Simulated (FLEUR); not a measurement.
# NbRh (P4/mmm) in FLEUR: further runs, part 2 of 2

FLEUR MaX-R8.1 (later development tree).

## (3) Equation of state, SCAN, 14.46 Å³/atom (volume scaled by 0.94)

Changes to inp.xml since step 2:

```diff
@@ -6,3 +6,3 @@
    <calculationSetup>
-      <cutoffs Kmax="4.1" Gmax="12.7" GmaxXC="12.7" numbands="0"/>
+      <cutoffs Kmax="4.17" Gmax="12.9" GmaxXC="12.9" numbands="0"/>
       <scfLoop itmax="80" minDistance="0.0001" maxIterBroyd="30" imix="Anderson" alpha="0.05" precondParam="0.0" spinf="2.0" sdNocoIR="T"/>
@@ -27,3 +27,3 @@
       <xi:include xmlns:xi="http://www.w3.org/2001/XInclude" href="sym.xml"> </xi:include>
-      <bulkLattice scale="1.0">
+      <bulkLattice scale="0.9795861087">
          <bravaisMatrix>
@@ -37,3 +37,3 @@
       <species name="Rhodium (Rh)" element="Rh" atomicNumber="45">
-         <mtSphere radius="2.42" gridPoints="801" logIncrement="0.016"/>
+         <mtSphere radius="2.35" gridPoints="801" logIncrement="0.016"/>
          <atomicCutoffs lmax="10" lnonsphr="10"/>
@@ -54,3 +54,3 @@
       <species name="Niobium (Nb)" element="Nb" atomicNumber="41">
-         <mtSphere radius="2.42" gridPoints="801" logIncrement="0.016"/>
+         <mtSphere radius="2.35" gridPoints="801" logIncrement="0.016"/>
          <atomicCutoffs lmax="10" lnonsphr="10"/>
```

Potentials or basis: all-electron, FLAPW.

The run is started by

```sh
> inpgen -f crystal.txt -profile fastHighL
> # inp.xml edited to the form shown
> fleur_MPI
```

Log:

```text
Welcome to FLEUR        (www.flapw.de)
      MaX-Release 8.1          (www.max-centre.eu)
 func_ids         267         263         267         263
 MetaGGA potential functional detected - V_tau will be computed
 Auxiliary Potential for radial basis: exchange=         117  correlation=         130
The functional 'SCAN exchange of Sun, Ruzsinszky, and Perdew' is an exchange functional, it belongs to the 'MGGA' family and is defined in the reference(s):
[1] J. Sun, A. Ruzsinszky, and J. P. Perdew.,  Phys. Rev. Lett. 115, 036402 (2015)
The functional 'SCAN correlation of Sun, Ruzsinszky, and Perdew' is a correlation functional, it belongs to the 'MGGA' family and is defined in the reference(s):
[1] J. Sun, A. Ruzsinszky, and J. P. Perdew.,  Phys. Rev. Lett. 115, 036402 (2015)
 Using same functional for VXC and EXC

 ========== k-point set info ==========
 Selected k-point list: default-1
 k-point list type: mesh
[... 33 lines left out ...]
[1] J. P. Perdew, K. Burke, and M. Ernzerhof.,  Phys. Rev. Lett. 77, 3865 (1996)
[2] J. P. Perdew, K. Burke, and M. Ernzerhof.,  Phys. Rev. Lett. 78, 1396 (1997)
 Using same functional for VXC and EXC
 Iteration:     3   Distance:      30.79546174 me/bohr^3
The functional 'Hammer, Hansen, and Norskov' is an exchange functional, it belongs to the 'GGA' family and is defined in the reference(s):
[1] B. Hammer, L. B. Hansen, and J. K. Nørskov.,  Phys. Rev. B 59, 7413 (1999)
[... 89 lines left out ...]
The functional 'Hammer, Hansen, and Norskov' is an exchange functional, it belongs to the 'GGA' family and is defined in the reference(s):
[1] B. Hammer, L. B. Hansen, and J. K. Nørskov.,  Phys. Rev. B 59, 7413 (1999)
The functional 'Perdew, Burke & Ernzerhof' is a correlation functional, it belongs to the 'GGA' family and is defined in the reference(s):
[1] J. P. Perdew, K. Burke, and M. Ernzerhof.,  Phys. Rev. Lett. 77, 3865 (1996)
[2] J. P. Perdew, K. Burke, and M. Ernzerhof.,  Phys. Rev. Lett. 78, 1396 (1997)
 Using same functional for VXC and EXC
 Iteration:    17   Distance:       0.00028456 me/bohr^3
The functional 'Hammer, Hansen, and Norskov' is an exchange functional, it belongs to the 'GGA' family and is defined in the reference(s):
[1] B. Hammer, L. B. Hansen, and J. K. Nørskov.,  Phys. Rev. B 59, 7413 (1999)
The functional 'Perdew, Burke & Ernzerhof' is a correlation functional, it belongs to the 'GGA' family and is defined in the reference(s):
[1] J. P. Perdew, K. Burke, and M. Ernzerhof.,  Phys. Rev. Lett. 77, 3865 (1996)
[2] J. P. Perdew, K. Burke, and M. Ernzerhof.,  Phys. Rev. Lett. 78, 1396 (1997)
 Using same functional for VXC and EXC
 Iteration:    18   Distance:       0.00006625 me/bohr^3

 ********************************************************************
 Run finished successfully
 Stop message:
   all done
 ********************************************************************
```

out.xml (last iteration):

```text
<iteration numberForCurrentRun="   18" overallNumber="   18">
         <energyParameters units="Htr">
            <atomicEP atomType="1" spin="1" branch="5s" branchLowest="-2.27" branchHighest="2.42" value="0.4118738078"/>
            <atomicEP atomType="1" spin="1" branch="5p" branchLowest="-1.06" branchHighest="3.15" value="0.5364686485"/>
            <atomicEP atomType="1" spin="1" branch="4d" branchLowest="-10.31" branchHighest="0.78" value="0.4884864523"/>
            <atomicEP atomType="1" spin="1" branch="4f" branchLowest="-9.99" branchHighest="2.68" value="0.8243105784"/>
[... 127 lines left out ...]
            </atomTypeDependentContributions>
            <tkbTimesEntropy value="0.0003656996"/>
            <freeEnergy value="-8606.7953228261"/>
            <extrapolationTo0K value="-8606.7951399763"/>
         </totalEnergy>
         <densityConvergence units="me/bohr^3">
            <chargeDensity spin="1" distance="0.0000662474"/>
         </densityConvergence>
      </iteration>
```

Wall time 53 s (1 thread of Arm Neoverse V2, shared host); peak memory 0.1 GiB.

Results:

| Quantity | Value |
| --- | --- |
| Free energy | -234202.8319 eV |
| Band gap on the k mesh | none (metal or under the smearing width) |
| Valence electrons inside the program's atomic spheres | Rh 15.56; Nb 10.63 (radii Rh 2.35, Nb 2.35 bohr) |

Caveat: the meta-GGA is that of a development version, with a GGA for the radial functions and cores and without core tails.

## (4) Equation of state, SCAN, 14.77 Å³/atom (volume scaled by 0.96)

Changes to inp.xml since step 3:

```diff
@@ -27,3 +27,3 @@
       <xi:include xmlns:xi="http://www.w3.org/2001/XInclude" href="sym.xml"> </xi:include>
-      <bulkLattice scale="0.9795861087">
+      <bulkLattice scale="0.9864848297">
          <bravaisMatrix>
```

The run is started by

```sh
> inpgen -f crystal.txt -profile fastHighL
> # inp.xml edited to the form shown
> fleur_MPI
```

Wall time 54 s (1 thread of Arm Neoverse V2, shared host); peak memory 0.1 GiB.

It converged, with:

* Free energy: -234202.8928 eV
* Band gap on the k mesh: none (metal or under the smearing width)
* Valence electrons inside the program's atomic spheres: Rh 15.53; Nb 10.59 (radii Rh 2.35, Nb 2.35 bohr)

Caveat: the meta-GGA is that of a development version, with a GGA for the radial functions and cores and without core tails.

## (5) Equation of state, SCAN, 15.38 Å³/atom

Changes to inp.xml since step 4:

```diff
@@ -27,3 +27,3 @@
       <xi:include xmlns:xi="http://www.w3.org/2001/XInclude" href="sym.xml"> </xi:include>
-      <bulkLattice scale="0.9864848297">
+      <bulkLattice scale="1.0000000000">
          <bravaisMatrix>
```

The run is started by

```sh
> inpgen -f crystal.txt -profile fastHighL
> # inp.xml edited to the form shown
> fleur_MPI
```

Wall time 59 s (1 thread of Arm Neoverse V2, shared host); peak memory 0.1 GiB.

Results (log left out):

```
Free energy                                           : -234202.9452 eV
Band gap on the k mesh                                : none (metal or under the smearing width)
Valence electrons inside the program's atomic spheres : Rh 15.46; Nb 10.51 (radii Rh 2.35, Nb 2.35 bohr)
```

Caveat: the meta-GGA is that of a development version, with a GGA for the radial functions and cores and without core tails.

## (6) Equation of state, SCAN, 16.00 Å³/atom (volume scaled by 1.04)

Changes to inp.xml since step 5:

```diff
@@ -27,3 +27,3 @@
       <xi:include xmlns:xi="http://www.w3.org/2001/XInclude" href="sym.xml"> </xi:include>
-      <bulkLattice scale="1.0000000000">
+      <bulkLattice scale="1.0131594038">
          <bravaisMatrix>
```

Potentials or basis: all-electron, FLAPW.

The run is started by

```sh
> inpgen -f crystal.txt -profile fastHighL
> # inp.xml edited to the form shown
> fleur_MPI
```

It took 62 s on 1 thread of Arm Neoverse V2, shared host; peak memory 0.1 GiB.

Results (log left out):

| Property | Result |
| --- | --- |
| Free energy | -234202.9203 eV |
| Band gap on the k mesh | none (metal or under the smearing width) |
| Valence electrons inside the program's atomic spheres | Rh 15.40; Nb 10.45 (radii Rh 2.35, Nb 2.35 bohr) |

Caveat: the meta-GGA is that of a development version, with a GGA for the radial functions and cores and without core tails.

## (7) Equation of state, SCAN, 16.31 Å³/atom (volume scaled by 1.06)

Changes to inp.xml since step 6:

```diff
@@ -27,3 +27,3 @@
       <xi:include xmlns:xi="http://www.w3.org/2001/XInclude" href="sym.xml"> </xi:include>
-      <bulkLattice scale="1.0131594038">
+      <bulkLattice scale="1.0196128224">
          <bravaisMatrix>
```

The run is started by

```sh
> inpgen -f crystal.txt -profile fastHighL
> # inp.xml edited to the form shown
> fleur_MPI
```

Wall time 64 s (1 thread of Arm Neoverse V2, shared host); peak memory 0.1 GiB.

It converged, with:

```yaml
Free_energy: -234202.8837 eV
Band_gap_on_the_k_mesh: none (metal or under the smearing width)
Valence_electrons_inside_the_program's_atomic_spheres: Rh 15.38; Nb 10.42 (radii Rh 2.35, Nb 2.35 bohr)
```

Caveat: the meta-GGA is that of a development version, with a GGA for the radial functions and cores and without core tails.

## (8) Equation of state, SCAN

Potentials or basis: all-electron, FLAPW.

This step only gathers the single runs of the series.

What came out:

| Item | Value |
| --- | --- |
| Equilibrium volume | 15.47 Å³/atom |
| Bulk modulus at fixed shape and positions | 244 GPa |

Energy against volume, from the lowest point:
```
volume (Å³/atom)  energy (meV/atom)
          14.460              56.66
          14.767              26.17
          15.383               0.00
          15.998              12.47
          16.306              30.75
```

Caveat: the meta-GGA is that of a development version, with a GGA for the radial functions and cores and without core tails; the cell was scaled at fixed shape and fractional positions, which overstates the stiffness of a crystal with free parameters, most of all of layers and chains.
